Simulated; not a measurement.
Calculated field gradients at the nuclei for LaScO₃

The cell is an entry of the Crystallography Open Database (COD), its atoms then relaxed with PBE in this cell.

```cif
data_LaScO3
_symmetry_space_group_name_H-M 'Pnma'
_symmetry_Int_Tables_number 62
_cell_length_a 5.7907
_cell_length_b 8.0945
_cell_length_c 5.6803
_cell_angle_alpha 90.000
_cell_angle_beta 90.000
_cell_angle_gamma 90.000
loop_
_atom_site_label
_atom_site_type_symbol
_atom_site_symmetry_multiplicity
_atom_site_Wyckoff_symbol
_atom_site_fract_x
_atom_site_fract_y
_atom_site_fract_z
La La 4 c 0.9553 0.2500 0.0110
Sc Sc 4 b 0.5000 0.0000 0.0000
O9 O 8 d 0.2967 0.9468 0.7035
O17 O 4 c 0.5336 0.2500 0.8997
```

One atom of each set is listed.

Method: Kohn–Sham DFT, r2SCAN, plane waves and PAW, scalar-relativistic, 500 eV cutoff, Γ-centred 4×3×4 k-points, Fermi–Dirac smearing 0.02 eV.

Conventions: |V_zz| ≥ |V_yy| ≥ |V_xx|, η = (V_xx − V_yy)/V_zz, C_Q = eQV_zz/h. ν_Q = 3|C_Q|/[2I(2I − 1)].

La-139: I = 7/2, Q = 206.0 mb; ⁴⁵Sc: I = 7/2, Q = -220.0 mb; ¹⁷O: I = 5/2, Q = -25.58 mb. Q values from Pyykkö, Mol. Phys. 116, 1328 (2018).

Q: Which values are expected at the nuclei?

A: 

| site | atoms | first shell | C_Q (MHz) | η | ν_Q (MHz) |
| --- | --- | --- | --- | --- | --- |
| La | 4 | 8 O at 2.38–2.89 Å | -65.6 | 0.04 | 4.68 |
| Sc | 4 | 6 O at 2.10–2.12 Å | 3.81 | 0.91 | 0.272 |
| O9 | 8 | 2 Sc at 2.10–2.12 Å, 1 La at 2.41 Å; also 2 La at 2.70–2.89 Å | -1.18 | 0.19 | 0.177 |
| O17 | 4 | 2 Sc at 2.11 Å, 2 La at 2.38–2.52 Å | -0.535 | 0.15 | 0.080 |

At O9 V_zz stands upright on the plane through its three neighbours (within 8°).

Without spin–orbit coupling (the program notes it for La) the gradients can shift by some per cent, and by up to a factor of two, as the program warns.

Run time: the run behind this (20 atoms in its input) took 50 s on one thread of Intel Xeon 6975P-C (Granite Rapids). Launch command: `dft run input.yaml --threads 1 --pin off --max-ram 3072MiB --backend cpu --events-out ev --progress --plain --runs-dir out`. The host was shared, so the time is rough. The program was a development build.
